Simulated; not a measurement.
How settings move the elastic constants of Al2Ru

Theory: DFT PBEsol, scalar-relativistic, plane waves, PAW. Cutoff 420 eV, 18×18×18 k-points (Γ-centred), Fermi-Dirac smearing of 0.15 eV. No spin polarisation.

Equilibrium structure at this level:
```
CELL_PARAMETERS angstrom
-1.56239 1.56239 4.20627
1.56239 -1.56239 4.20627
1.56239 1.56239 -4.20627
ATOMIC_POSITIONS crystal
Al 0.65893 0.65893 0.00000
Al 0.34107 0.34107 0.00000
Ru 0.00000 0.00000 0.00000
```

In a metal, frequencies and elastic constants depend on the k mesh and the smearing, soft modes and shear constants most.

At these settings the run gives the elastic coefficients (GPa; two-point stencil, strain 0.002 and ions relaxed unless stated):
```json
{"setting": "reference run", "C11": "293.2", "C12": "127.1", "C44": "168.3", "C33": "282.2", "C13": "117.8", "C66": "130.8"}
```

Question: One thing at a time is changed: collinear spin with fixed occupations; cutoff 300 eV. Some runs at doubtful settings were capped at 50 to 100 SCF iterations. What does each run give?

Answer:
```json
{"setting": "collinear spin with fixed occupations", "C11": "input refused", "C12": "–", "C44": "–", "C33": "–", "C13": "–", "C66": "–"}
{"setting": "cutoff 300 eV", "C11": "292.4", "C12": "131.2", "C44": "169.3", "C33": "283.7", "C13": "119.8", "C66": "133.2"}
```
The reference run stands for the crystal at ordinary settings. Unsound on purpose: collinear spin with fixed occupations. Below the recommended cutoff: cutoff 300 eV.

Cost: 3 runs of about 33 core-minutes in all, on Intel Xeon Platinum 8259CL (Skylake/Cascade Lake) (shared hosts).